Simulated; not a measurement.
# CuNiAu: the effect of functional

The system is CuNiAu.

```
CELL_PARAMETERS angstrom
2.74582 0.00000 0.00000
-1.37291 2.37795 0.00000
0.00000 0.00000 6.34098
ATOMIC_POSITIONS crystal
Au 0.33333 0.66667 0.99786
Cu 0.00000 0.00000 0.35092
Ni 0.66667 0.33333 0.65122
```

The cell comes from a database or a generator and needn't be the stable form of this composition.

Alike in all runs:

| Item | Value |
| --- | --- |
| Program | unnamed code |
| Task | band structure |
| Potentials or basis | all-electron LAPW, scalar-relativistic |
| Cutoff | 292 eV (chosen from the basis error) |
| Basis error allowed | 0.002 eV/atom |
| k mesh | 11 × 11 × 4 |
| Occupations | fermi-dirac, width 0.05 eV |
| Spin | collinear spin, ferromagnetic start |
| Starting moments | [0.0, 0.6, 1.0] μB |

| functional | pressure (GPa) | moment (μB) | largest force (eV/Å) |
| --- | --- | --- | --- |
| PBEsol | -7.2 | 0.00 | 0.04 |
| LDA | ? | ? | ? |
| r2SCAN | -2.9 | 0.64 | 0.05 |

Problem. What does the run with functional LDA give?

Solution. Pressure -12.6 GPa; moment 0.00 μB; largest force 0.05 eV/Å.

Caveats: the starting moments weren't kept (some runs).

Runs at the PBE level aren't shown here.

Wall time of the runs with 3 atoms in the input: LDA band structure, 20 s; PBEsol band structure, 21 s; r2SCAN band structure, 36 s. They ran on 4 threads of AMD EPYC 9R45 (Zen 5). Each time covers all that its run computed. The hosts were shared, so the times are rough. The program was a development build.
